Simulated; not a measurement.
**Be as a substitutional atom in several crystals**

Calculated with a plane-wave PAW code (scalar-relativistic, PAW set soft_2), not measured. Atoms are relaxed in small periodic supercells at the host's cell. Distances are those to the atoms of the nearest element, out to 1.25 times the shortest (mean and range); atoms of other elements can lie among them. They are left out where the atom moved off its site or the cell is too small to hold the shell. Moments under 0.05 μB aren't shown.

```
                   host  gap of the host (eV)  method  host atoms  nearest element, host → defect (Å)    notes
 AlN (group 186), on Al                   4.1  PBEsol          36     4 N: 1.89 → 1.84 (1.79 to 1.97)        a
 AlN (group 186), on Al                   4.0     PBE          36     4 N: 1.91 → 1.86 (1.79 to 2.06)        a
Ga2O3 (group 12), on Ga                   2.2  PBEsol          40                                   –        d
Ga2O3 (group 12), on Ga                   2.0     PBE          40                                   –        d
 GaN (group 186), on Ga                   1.9  PBEsol          36                                   ?  a b c e
 GaN (group 186), on Ga                   1.7     PBE          36     4 N: 1.97 → 1.85 (1.82 to 1.85)  a b c e
 GaP (group 216), on Ga                   1.6     PBE          32                    4 P: 2.38 → 2.24        a
 GaP (group 216), on Ga                   1.5  PBEsol          32                    4 P: 2.35 → 2.21        a
```

Notes: a, atoms kept the symmetry of the start, so a distorted state could lie lower; b, bands were filled unevenly over the k points at some point of the run; c, the moment set at the start was not kept; d, one start alone; e, the odd electron ends without a moment, so a state with one unpaired electron may lie lower.

**Question.** Fill in the withheld row.

**Answer.** nearest element, host → defect (Å): 4 N: 1.95 → 1.83 (1.80 to 1.84).

Caveats: the neutral cell holds a carrier in a band of the host; small cells.

Timing: 48 of the runs behind this needed 0.82 s to 6.6 min of wall time each (median 8.4 s), on 8 threads of various Arm Neoverse processors. Among them: PBEsol cell relaxation (4 runs, 2 to 10 atoms), 1.8 to 15 s each; PBE cell relaxation (4 runs, 2 to 10 atoms), 1.4 to 33 s each; PBE phonon run (4 runs), 5.3 s to 3.7 min each; PBE relaxation (8 runs, 32 to 40 atoms), 9.5 s to 6.1 min each. The times give a sense of scale, and aren't a controlled comparison. The machines were shared, so the times are rough. The program was a development build.
